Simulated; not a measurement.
**Two states of CuF2**

```
Cu F
1.0
     4.57154    0.00000    0.00000
     0.00000    4.52174    0.00000
    -0.38407    0.00000    3.28427
Cu F
2 4
Direct
  0.00000 0.00000 0.00000
  0.50000 0.50000 0.50000
  0.30000 0.30000 0.04400
  0.20000 0.80000 0.45600
  0.70000 0.70000 0.95600
  0.80000 0.20000 0.54400
```

Level: PBEsol, with U_eff = 6.03 eV on Cu d (all-electron-ortho-atomic projectors); 420 eV; 4×4×6 Γ-centred mesh; methfessel-paxton occupations (width 0.0458 eV); the program, fixed geometry.

State A: Cu1 up, Cu2 up (collinear spin). State B: Cu1 up, Cu2 down (collinear spin).

Question: Compare the two self-consistent states.

Answer: State B is lower by 8.2 meV an atom at zero smearing.

| state | free energy (meV/atom) | largest moment in a small sphere (μB) | net moment (μB/cell) | gap on mesh (eV) | pressure (GPa) | largest force (eV/Å) |
| --- | --- | --- | --- | --- | --- | --- |
| A | 8.2 | 0.79 | 2.00 | 2.10 | 2.2 | 0.25 |
| B | 0.0 | 0.77 | 0.00 | 2.65 | 1.9 | 0.21 |

Origin: a database entry at a rescaled volume.

Run times: of two timed runs behind this (inputs of 6 atoms), the shorter needed 83 s of wall time and the longer 95 s, on one thread (processor not recorded). The program was a development build.
